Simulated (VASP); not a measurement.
GeS2, 6 atoms in the cell. Symmetry: P4_2/nmc, No. 137, tetragonal system. Conventional cell: a = 3.487 Å, b = 3.487 Å, c = 11.380 Å, α = 90.00°, β = 90.00°, γ = 90.00°. Ge (site symmetry -4m2) has 4 S at 2.24 Å as nearest neighbours. S (site symmetry 2mm) is surrounded by 2 Ge at 2.24 Å. Measurements of this composition are mostly on another form, of space group No. 14.

- Program: VASP 6.6.1
- Task: single point
- Functional: PBE
- Potentials or basis: VASP PAW PBE potentials, release 64 (Ge_d, S)
- Cutoff: 520 eV
- k mesh: 8 × 8 × 3
- Occupations: gaussian, width 0.05 eV
- Spin: no spin polarisation
- Further INCAR settings: ALGO = Fast; EDIFF = 1e-06

Potentials or basis: VASP PAW PBE potentials, release 64 (Ge_d, S).

Command:

```console
$ cat potpaw_PBE.64/Ge_d/POTCAR potpaw_PBE.64/S/POTCAR > POTCAR
$ mpirun -np 1 vasp_std > vasp.out
```

Hardware: 1 thread of Intel(R) Xeon(R) Platinum 8259CL CPU @ 2.50GHz (Skylake/Cascade Lake), on a shared host.

Q: Estimate the wall time of this run.

A: It took 2.6 min on 1 thread of Intel(R) Xeon(R) Platinum 8259CL CPU @ 2.50GHz (Skylake/Cascade Lake) (shared host), peak memory 0.3 GiB. Counts: scf iterations 17, k points 30.
